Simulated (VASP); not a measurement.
Set up this calculation in VASP 6.6.1, as the native input.

```yaml
Task: relaxation of cell and atoms
Functional: LDA
Potentials_or_basis: VASP PAW LDA potentials, release 64 (Nb_sv, B)
Cutoff: 600 eV
k_mesh: 8 × 8 × 8
Occupations: fermi-dirac, width 0.05 eV
Spin: no spin polarisation
Ladder: gaps
Further_INCAR_settings: ALGO = Fast; EDIFF = 1e-07; IBRION = 2; EDIFFG = -0.02; NSW = 40; ISIF = 3
```

The structure of NbB2 lies in POSCAR:

```
NbB2
1.0
    3.0860000000      0.0000000000      0.0000000000
   -1.5430000000      2.6725543961      0.0000000000
    0.0000000000      0.0000000000      3.3060000000
Nb B
1 2
Direct
    0.0000000000      0.0000000000      0.0000000000
    0.6666666667      0.3333333333      0.5000000000
    0.3333333333      0.6666666667      0.5000000000
```

The input as run:

INCAR

```
SYSTEM = NbB2
  ALGO = Fast
  EDIFF = 1E-7
  EDIFFG = -0.02
  ENCUT = 600
  IBRION = 2
  ISIF = 3
  ISMEAR = -1
  LASPH = .True.
  LCHARG = .False.
  LREAL = .False.
  LWAVE = .False.
  NELM = 60
  NSW = 40
  PREC = Accurate
  SIGMA = 0.05
```

KPOINTS

```
k-points
0
Gamma
  8 8 8
  0 0 0
```

Potentials or basis: VASP PAW LDA potentials, release 64 (Nb_sv, B).

Run with:

```sh
$ cat potpaw_LDA.64/Nb_sv/POTCAR potpaw_LDA.64/B/POTCAR > POTCAR
$ mpirun -np 1 vasp_std > vasp.out
```

It gave:

- Relaxed volume: 8.94 Å³/atom
- Relaxed cell: a = 3.061 Å, b = 3.061 Å, c = 3.306 Å, α = 90.00°, β = 90.00°, γ = 120.00°
- Space group after relaxing (to 0.05 Å): P6/mmm (No. 191)
- Energy gained by relaxing: 2.6 meV/atom
- Ionic steps: 6
- Pressure after relaxing: 0.1 GPa

Caveat: the bands computed are all filled at some k points, so no gap is given.

Run time: 5.5 min on 1 thread of Intel(R) Xeon(R) Platinum 8375C CPU @ 2.90GHz (Ice Lake), on a shared host, peak memory 0.16 GiB.
